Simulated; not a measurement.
# GaSb (I-4m2): notebook

One crystal, GaSb, is run at these levels: PBEsol; tasks: relaxation of cell and atoms.

Everything below comes from runs of the program. Logs are shortened: lines on timing, memory, paths and dates and some standing lists are left out, and cuts for length are marked.

### 1 The structure

Symmetry: I-4m2, No. 119, tetragonal system. Conventional cell: a = 5.507 Å, b = 5.507 Å, c = 3.181 Å, α = 90.00°, β = 90.00°, γ = 90.00°. Around Sb (site symmetry -4m2) lie 4 Ga at 2.87 Å and 2 Sb at 3.18 Å. Around Ga (site symmetry -4m2) lie 4 Sb at 2.87 Å and 2 Ga at 3.18 Å.

Measurements of this composition are mostly on another form, of space group No. 216.

### 2 Relaxation of cell and atoms, PBEsol, target pressure 5 GPa, at which the enthalpy is minimised

input.yaml

```yaml
crystal:
  lattice:
    - [-2.753434, 2.753434, 1.590707]
    - [2.753434, -2.753434, 1.590707]
    - [2.753434, 2.753434, -1.590707]
  atoms:
    - { symbol: Sb, position: [0.0, 0.0, 0.0] }
    - { symbol: Ga, position: [0.75, 0.25, 0.5] }
kpoints:
  mp_grid: { grid: [10, 10, 10] }
scf:
  occupations: { method: fermi_dirac, width: 0.05 }
hamiltonian:
  xc: pbesol
  pseudopotentials: { kind: all_electron, lapw: { basis_error: 0.001 } }
output:
  forces: true
  stress: true
relax:
  f_tol: 0.01
  max_steps: 60
  cell: { p_target: 5.0 }
```

Potentials or basis: all-electron LAPW, scalar-relativistic.

On the command line:

```sh
dft run input.yaml --threads 1 --pin off --max-ram 3072MiB --backend cpu --events-out ev --progress --plain --runs-dir out
```

What it wrote:

```text
Warning: RAYON_NUM_THREADS=1 ignored (pool sized by the plan → 1); use --threads N
The last accepted step is kept in <dir> (removed where the run ends without a failure and the disk answers)
LAPW: plane waves up to 8.044 Å⁻¹, error target 1.0e-3 eV per atom; small_component_spin mean_spin; Ga in spheres of 1.364 Å, 21 of its electrons in bands, Dirac shells []; Sb in spheres of 1.416 Å, 23 of its electrons in bands, Dirac shells [] (how accurate: hamiltonian.pseudopotentials.lapw.basis_error, Limitations)
Engine: dft, aarch64-unknown-linux-gnu
Pseudopotentials: kind: all_electron
Pseudopotential: Sb, LAPW, valence charge 23, lapw/all_electron/scalar/gaussian/Sb, Koelling and Harmon's equation, gaussian nucleus
Pseudopotential: Ga, LAPW, valence charge 21, lapw/all_electron/scalar/gaussian/Ga, Koelling and Harmon's equation, gaussian nucleus
Functional definition: PBEsol
  exchange = pbesol_x
  correlation = pbesol_c
Crystal: 2 atoms, lattice volume = 48.239 Å³
Basis set: ecut = 246.5299995901305 eV, 409 PW (Γ), FFT grids on a1+a2, a2, a3, exchange–correlation at level 2
Bands: 27, of which v1, the nominal top of the filled ones, is band 22 counted from 1 (21 counted from 0)
Symmetry: 8 space group operations
Space group: I-4m2 (ITA 119), of the structure as read, at distance tolerance 3.6e-5 Å
k-points: 102 of 1000 (time reversal used)
Non-local potential: Sb, projectors of the file, none
Non-local potential: Ga, projectors of the file, none
Initial density: superposition of atomic densities (chi_scale 0.1, normalization cell, long waves kept (reshape's long-wave potential 0.00 eV rms))
Initial wavefunctions: plane waves of lowest kinetic energy (no species holds an atomic orbital)
Functional: x = pbesol(κ = 0.804, μ = 0.12345679012345678), c = pbesol(β = 0.046)
iter 1 solved again at ethr=1.17e-4 eV; its pass at ethr=1.00e-1 eV (dr2=5.14e-2 eV) is discarded
SCF iter   1: F=—  HF=-229151.854107 eV  |F-HF|=—  |Δ(HF+E_count)|=         —  Δρ=1.23e-2  dr2=5.20e-2  ethr=1.17e-4  ⟨swp⟩=3.0  Hψ=18470  notcnv=0
preconditioner: auto → Kerker (q_TF=auto, 2.687 Å⁻¹)  [metal: Δε(μ)=0.084 eV  Ē_g=14.888 eV  σ=0.050 eV  W_gap=0.35  n_scr=16 (ndim 8)  ℏωp=22.7 eV  f_vac=0.000  D(μ)=0.56/eV (n_scr^D=0)]
SCF iter   2: F=—  HF=-229151.822720 eV  |F-HF|=—  |Δ(HF+E_count)|=   3.14e-2  Δρ=7.83e-3  dr2=2.34e-2  ethr=1.17e-4  ⟨swp⟩=2.0  Hψ=8224  notcnv=0
SCF iter   3: F=—  HF=-229151.817842 eV  |F-HF|=—  |Δ(HF+E_count)|=   4.88e-3  Δρ=5.01e-3  dr2=1.01e-2  ethr=5.31e-5  ⟨swp⟩=2.0  Hψ=7813  notcnv=0
SCF iter   4: F=—  HF=-229151.816333 eV  |F-HF|=—  |Δ(HF+E_count)|=   1.51e-3  Δρ=1.78e-3  dr2=1.51e-3  ethr=2.29e-5  ⟨swp⟩=2.0  Hψ=7812  notcnv=0
iter 5 solved again at ethr=3.33e-7 eV; its pass at ethr=3.42e-6 eV (dr2=1.47e-4 eV) is discarded
SCF iter   5: F=—  HF=-229151.816303 eV  |F-HF|=—  |Δ(HF+E_count)|=   3.05e-5  Δρ=5.24e-4  dr2=1.46e-4  ethr=3.33e-7  ⟨swp⟩=2.0  Hψ=13441  notcnv=0
SCF iter   6: F=—  HF=-229151.816236 eV  |F-HF|=—  |Δ(HF+E_count)|=   6.66e-5  Δρ=1.46e-4  dr2=8.44e-6  ethr=3.33e-7  ⟨swp⟩=2.0  Hψ=7810  notcnv=0
[... 38 lines left out ...]
SCF iter   2: F=—  HF=-229151.797185 eV  |F-HF|=—  |Δ(HF+E_count)|=   3.17e-6  Δρ=1.09e-4  dr2=7.07e-6  ethr=6.58e-9  ⟨swp⟩=2.3  Hψ=7707  notcnv=0
SCF iter   3: F=—  HF=-229151.797183 eV  |F-HF|=—  |Δ(HF+E_count)|=   2.37e-6  Δρ=2.33e-5  dr2=3.71e-7  ethr=6.58e-9  ⟨swp⟩=3.0  Hψ=7967  notcnv=0
SCF iter   4: F=—  HF=-229151.797183 eV  |F-HF|=—  |Δ(HF+E_count)|=   1.03e-7  Δρ=1.16e-5  dr2=8.46e-8  ethr=6.78e-10  ⟨swp⟩=2.0  Hψ=7679  notcnv=0
SCF iter   5: F=-229151.797183 eV  HF=-229151.797183 eV  |F-HF|=3.96e-8  |Δ(HF+E_count)|=   1.18e-7  Δρ=5.09e-6  dr2=1.51e-8  ethr=1.54e-10  ⟨swp⟩=2.0  Hψ=7678  notcnv=0
SCF 4 converged in 5 iterations: F = -229151.797183 eV  dr2 = 1.51e-8
relax step   4: F+E_penalty+E_count = -229151.79718269 eV  Δ(F+E_penalty+E_count) = +8.167e-4 eV  max|allowed force component| = 8.674e-18 eV/Å  Δτ_max = 0.0000 Å  P = +4.995 GPa  Ω = 42.684 Å³  (5 SCF iters, accepted)
Basis set: ecut = 267.4795076983396 eV, 421 PW (Γ), FFT grids on a1+a2, a2, a3, exchange–correlation at level 2
iter 1 solved again at ethr=3.42e-11 eV; its pass at ethr=1.00e-1 eV (dr2=1.50e-8 eV) is discarded
SCF iter   1: F=—  HF=-229151.797189 eV  |F-HF|=—  |Δ(HF+E_count)|=         —  Δρ=7.26e-6  dr2=1.36e-8  ethr=3.42e-11  ⟨swp⟩=5.0  Hψ=21623  notcnv=0  reapply=77
preconditioner: auto → Kerker (q_TF=auto, 2.742 Å⁻¹)  [metal: Δε(μ)=0.067 eV  Ē_g=22.364 eV  σ=0.050 eV  W_gap=0.30  n_scr=16 (ndim 8)  ℏωp=30.1 eV  f_vac=0.000  D(μ)=0.39/eV (n_scr^D=0)]
SCF iter   2: F=-229151.797189 eV  HF=-229151.797189 eV  |F-HF|=7.31e-9  |Δ(HF+E_count)|=   8.00e-9  Δρ=4.33e-6  dr2=6.73e-9  ethr=3.10e-11  ⟨swp⟩=2.0  Hψ=7678  notcnv=0
SCF 5 converged in 2 iterations: F = -229151.797189 eV  dr2 = 6.73e-9
relax step   5: F+E_penalty+E_count = -229151.79718920 eV  Δ(F+E_penalty+E_count) = -6.514e-6 eV  max|allowed force component| = 8.674e-18 eV/Å  Δτ_max = 0.0000 Å  P = +4.995 GPa  Ω = 42.684 Å³  stress off target by 3.12e-2 GPa  SCF on the basis re-selected at this cell (its energy is not comparable with the rows above)  (2 SCF iters)
basis re-selected at this cell: Δ(F+E_penalty+E_count) = -6.514e-6 eV, ΔP = +0.000 GPa vs the last step (what re-selecting the basis moved, after the strain that the cell walked since its last selection, with what the two solves' SCF thresholds leave and, on support functions, any second-order correction that the steps lacked; it is no measure of the basis error at this ecutwfc). This SCF's stress stands 3.12e-2 GPa from its target on what of the cell is left free (relax.cell.stress_tol is 5.00e-2 GPa) and its largest allowed force component is 8.67e-18 eV/Å (relax.f_tol is 1.00e-2 eV/Å): within both
SCF converged after 2 iterations
Free energy (F): -229151.797189 eV
Harris-Foulkes:  -229151.797189 eV  (|F-HF|=7.31e-9)
Internal energy: -229151.793603 eV  (E = F + TS)
E sigma→0 (E₀):  -229151.795396 eV
Entropy (-TS):   -0.003586 eV (-1.793 meV/atom)
Fermi energy:    14.478829 eV
--- Per-component energies (eV) ---
  E_band       = -1568.855535
  E_kinetic    = 239673.963945
  E_xc         = -6586.734208
  E_electrostatic = -462239.023340  (all electrons and nuclei)
  E_smearing   = -0.003586  (= −TS)
  E_closure    = 0.000000  (closes the sum)
  E_atoms      = -229143.970572  (free atoms, spherical and without spin; not in F)
  Σ components = -229151.797189   (vs F -229151.797189, Δ=0.00e0)
  Basis errors (estimates in eV, not in F): energy 4.2e-4 per atom: plane waves 4.0e-4 (2.2e-4 summed), levels above the bands 5.8e-44, relativity 5.4e-9, radial functions 2.0e-5, core shells 3.7e-8; eigenvalues (radial functions only) 1.3e-6; not estimated: angular momenta, meshes, grids; target (lapw.basis_error) 1.0e-3; muffin-tin radii Ga 1.310 Å, Sb 1.359 Å
--- Forces (eV/Å), atoms counted from 1 ---
  atom   1  Sb    -0.00000000     0.00000000    -0.00000000
  atom   2  Ga     0.00000000     0.00000000     0.00000000
  max |Σ_I F_I| component: 3.47e-18 eV/Å
--- Stress (GPa, compression-positive) ---
        4.977624       0.000000       0.000000
        0.000000       4.977624       0.000000
        0.000000       0.000000       5.031175
  P = ⅓ Tr σ = 4.9955 GPa (49.955 kbar)
--- Relaxed structure (4 steps of the walk, 4 accepted, 1 SCFs on fresh bases) ---
  F+E_penalty+E_count = -229151.79718920 eV   max|allowed force component| = 8.674e-18 eV/Å   (the final SCF, on the basis selected at the relaxed cell)
  cell:  # Å, volume = 42.6843 Å³
    - [-2.660497836020451, 2.660497836020451, 1.5075877628630532]
    - [2.660497836020451, -2.660497836020451, 1.5075877628630532]
    - [2.660497836020451, 2.660497836020451, -1.5075877628630532]
  atoms:
    - { symbol: Sb, position: [2.4012840129848016e-34, 1.0488844848645803e-33, 8.349860106006764e-34] }
    - { symbol: Ga, position: [0.7499999999999999, 0.25000000000000006, 0.49999999999999994] }
```

It took 2.3 min on 1 thread of Arm Neoverse V1, shared host; peak memory 0.43 GiB.

What came out:

- Free energy: -229151.7972 eV
- Relaxed volume: 21.34 Å³/atom
- Relaxed cell: a = 4.053 Å, b = 4.053 Å, c = 4.053 Å, α = 97.95°, β = 97.95°, γ = 136.33°
- Space group after relaxing (to 0.05 Å): I-4m2 (No. 119)
- Energy change on relaxing (the enthalpy is what falls): +9.5 meV/atom
- Ionic steps: 5
- Pressure after relaxing: 5.0 GPa

The path:
| step | energy change (eV) | largest force (eV/Å) | volume (Å³) |
| --- | --- | --- | --- |
| 1 | 0.0000 | 0.0000 | 48.24 |
| 2 | 0.0262 | 0.0000 | 42.48 |
| 3 | 0.0182 | 0.0000 | 42.71 |
| 4 | 0.0191 | 0.0000 | 42.68 |
| 5 | 0.0190 | 0.0000 | 42.68 |

Final structure:
```
Sb Ga
1.0
    -2.66050    2.66050    1.50759
     2.66050   -2.66050    1.50759
     2.66050    2.66050   -1.50759
Sb Ga
1 1
Direct
  0.00000 0.00000 0.00000
  0.75000 0.25000 0.50000
```

### 3 Relaxation of cell and atoms, PBEsol, target pressure 10 GPa, at which the enthalpy is minimised

Changes to input.yaml since step 2:

```diff
@@ -21,2 +21,2 @@
   max_steps: 60
-  cell: { p_target: 5.0 }
+  cell: { p_target: 10.0 }
```

Potentials or basis: all-electron LAPW, scalar-relativistic.

On the command line:

```sh
dft run input.yaml --threads 1 --pin off --max-ram 3072MiB --backend cpu --events-out ev --progress --plain --runs-dir out
```

What it wrote:

```text
Warning: RAYON_NUM_THREADS=1 ignored (pool sized by the plan → 1); use --threads N
The last accepted step is kept in <dir> (removed where the run ends without a failure and the disk answers)
LAPW: plane waves up to 8.044 Å⁻¹, error target 1.0e-3 eV per atom; small_component_spin mean_spin; Ga in spheres of 1.364 Å, 21 of its electrons in bands, Dirac shells []; Sb in spheres of 1.416 Å, 23 of its electrons in bands, Dirac shells [] (how accurate: hamiltonian.pseudopotentials.lapw.basis_error, Limitations)
Engine: dft, aarch64-unknown-linux-gnu
Pseudopotentials: kind: all_electron
Pseudopotential: Sb, LAPW, valence charge 23, lapw/all_electron/scalar/gaussian/Sb, Koelling and Harmon's equation, gaussian nucleus
Pseudopotential: Ga, LAPW, valence charge 21, lapw/all_electron/scalar/gaussian/Ga, Koelling and Harmon's equation, gaussian nucleus
Functional definition: PBEsol
  exchange = pbesol_x
  correlation = pbesol_c
Crystal: 2 atoms, lattice volume = 48.239 Å³
Basis set: ecut = 246.5299995901305 eV, 409 PW (Γ), FFT grids on a1+a2, a2, a3, exchange–correlation at level 2
Bands: 27, of which v1, the nominal top of the filled ones, is band 22 counted from 1 (21 counted from 0)
[... 100 lines left out ...]
  E_xc         = -6587.697274
  E_electrostatic = -462241.373719  (all electrons and nuclei)
  E_smearing   = -0.004307  (= −TS)
  E_closure    = 0.000000  (closes the sum)
  E_atoms      = -229143.970572  (free atoms, spherical and without spin; not in F)
  Σ components = -229151.696838   (vs F -229151.696838, Δ=0.00e0)
  Basis errors (estimates in eV, not in F): energy 4.5e-4 per atom: plane waves 4.3e-4 (2.4e-4 summed), levels above the bands 2.7e-43, relativity 4.4e-9, radial functions 2.0e-5, core shells 6.3e-8; eigenvalues (radial functions only) 2.8e-6; not estimated: angular momenta, meshes, grids; target (lapw.basis_error) 1.0e-3; muffin-tin radii Ga 1.287 Å, Sb 1.336 Å
--- Forces (eV/Å), atoms counted from 1 ---
  atom   1  Sb    -0.00000000     0.00000000    -0.00000000
  atom   2  Ga     0.00000000     0.00000000    -0.00000000
  max |Σ_I F_I| component: 3.69e-18 eV/Å
--- Stress (GPa, compression-positive) ---
        9.999602       0.000000       0.000000
        0.000000       9.999602       0.000000
        0.000000       0.000000      10.000884
  P = ⅓ Tr σ = 10.0000 GPa (100.000 kbar)
--- Relaxed structure (6 steps of the walk, 6 accepted, 1 SCFs on fresh bases) ---
  F+E_penalty+E_count = -229151.69683785 eV   max|allowed force component| = 7.806e-18 eV/Å   (the final SCF, on the basis selected at the relaxed cell)
  cell:  # Å, volume = 40.5071 Å³
    - [-2.614384155191048, 2.614384155191048, 1.4816048964806168]
    - [2.614384155191048, -2.614384155191048, 1.4816048964806168]
    - [2.614384155191048, 2.614384155191048, -1.4816048964806168]
  atoms:
    - { symbol: Sb, position: [4.30502987186004e-35, 1.0048142899863954e-33, 9.267907552216934e-34] }
    - { symbol: Ga, position: [0.7499999999999999, 0.25, 0.49999999999999994] }
```

Wall time 3.1 min (1 thread of Arm Neoverse V1, shared host); peak memory 0.43 GiB.

What came out:

- Free energy: -229151.6968 eV
- Relaxed volume: 20.25 Å³/atom
- Relaxed cell: a = 3.983 Å, b = 3.983 Å, c = 3.983 Å, α = 97.95°, β = 97.95°, γ = 136.33°
- Space group after relaxing (to 0.05 Å): I-4m2 (No. 119)
- Energy change on relaxing (the enthalpy is what falls): +59.7 meV/atom
- Ionic steps: 7
- Pressure after relaxing: 10.0 GPa

Step by step:
```csv
step,energy change (eV),largest force (eV/Å),volume (Å³)
1,0.0000,0.0000,48.24
2,0.0408,0.0000,42.09
3,0.1567,0.0000,39.95
4,0.1198,0.0000,40.50
5,0.1196,0.0000,40.50
6,0.1194,0.0000,40.51
7,0.1194,0.0000,40.51
```

Final structure:
```yaml
crystal:
  lattice:
    - [-2.61438, 2.61438, 1.48160]
    - [2.61438, -2.61438, 1.48160]
    - [2.61438, 2.61438, -1.48160]
  atoms:
    - { symbol: Sb, position: [0.00000, 0.00000, 0.00000] }
    - { symbol: Ga, position: [0.75000, 0.25000, 0.50000] }
```

Caveat: the volume moved by over 15 %. Spin-orbit coupling is left out, which matters for the levels of Sb.
